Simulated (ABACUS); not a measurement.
# InP under changes of volume

One of the cells (25.728 Å³/atom); the others are scaled copies at fixed shape and fractional positions:

```xyz
4
Lattice="4.1681 0.0000 0.0000 -2.0841 3.6097 0.0000 0.0000 0.0000 6.8400" Properties=species:S:1:pos:R:3 pbc="T T T"
In    0.0000    2.4065    0.0013
In    2.0841    1.2032    3.4213
P     0.0000    2.4065    2.5637
P     2.0841    1.2032    5.9837
```

Measurements of this composition are mostly on another form, of space group No. 216.

```yaml
Program: ABACUS 3.10.1
Functional: PBEsol
Potentials_or_basis: PseudoDojo NC SR 0.4.1 PBEsol standard
Cutoff: 966 eV
Density_cutoff: 3864 eV
Basis: plane waves
k_mesh: 7 × 7 × 4
Occupations: fermi-dirac, width 0.05 eV
Spin: no spin polarisation
```

```csv
volume (Å³/atom),energy over the lowest point (meV/atom),pressure (GPa),gap on the mesh (eV),largest force (eV/Å)
24.184,?,?,?,?
24.699,4.09,2.0,0.78,0.011
25.213,0.00,0.5,0.67,0.005
25.728,0.44,-0.8,0.55,0.000
26.242,4.92,-2.0,0.44,0.004
26.757,12.99,-3.0,0.34,0.009
27.272,24.28,-4.0,0.23,0.015
```

Q: What does the run at 24.184 Å³/atom give?

A: Energy over the lowest point 13.24 meV/atom; pressure 3.7 GPa; gap on the mesh 0.90 eV; largest force 0.017 eV/Å.

Worked out: A Birch-Murnaghan fit of order 3 (a polynomial in V^(-2/3)) to the other rows has its minimum at 25.42 Å³/atom with B0 = V·E''(V) = 67 GPa and B' = 4.7 at fixed shape and positions, which overstates the stiffness. It gives 13.29 meV/atom at 24.184 Å³/atom, against the run's 13.24, and -dE/dV = 3.7 GPa, against 3.7. A straight line through the other rows of the gap, of slope -5.55 eV per unit of ln V (its deformation potential), extrapolates to 0.90 eV, against the run's 0.90.

Energies are extrapolated to zero smearing.

Caveats: there are fewer bands than atomic start orbitals, so a level may be missed at k points of high symmetry; spin-orbit coupling is left out, which moves the levels of the heavy elements; an odd mesh through Γ misses points on the zone boundary, where band edges often lie (some runs).

Time and hardware: 7 timed runs behind this (PBEsol equation of state; inputs of 4 atoms) took 12 to 16 s of wall time each (median 14 s), on 4 MPI ranks of Intel Xeon Platinum 8488C (Sapphire Rapids). Launch command: `OMP_NUM_THREADS=1 mpirun -np 4 abacus > log`. The hosts were shared, so the times are rough.
